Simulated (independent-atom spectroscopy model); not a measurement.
Simulated microprobe data: single-scattering Monte Carlo (8000 tracks, Dirac elastic cross sections, Joy-Luo stopping), k-ratios against notional pure-element standards, absorption on the way out, no fluorescence or Coster-Kronig feeding. H to Be give no line.

Q: At 10 keV and take-off angle 40° a compound of density 4.18 g/cm³ gives the k-ratios Cd Lα 0.229, In Lα 0.234, Ga Lα 0.116, S Kα 0.328. It holds only these elements. What is its simplest formula?

A: The composition follows by iterating the matrix correction: CdInGaS₄, with mass fractions Cd 26.4 %, In 27.0 %, Ga 16.4 %, S 30.2 %. The matrix corrections, mass fraction over k-ratio, are Cd 1.15, In 1.15, Ga 1.41, S 0.92; the escaping fractions of the generated X-rays are Cd 0.92, In 0.93, Ga 0.60, S 0.89.

Run: 0.52 s of CPU time on 1 thread of Intel(R) Xeon(R) Processor @ 2.60GHz (shared host), peak memory 0.87 GiB. The time includes the standards where they had not yet been cached.
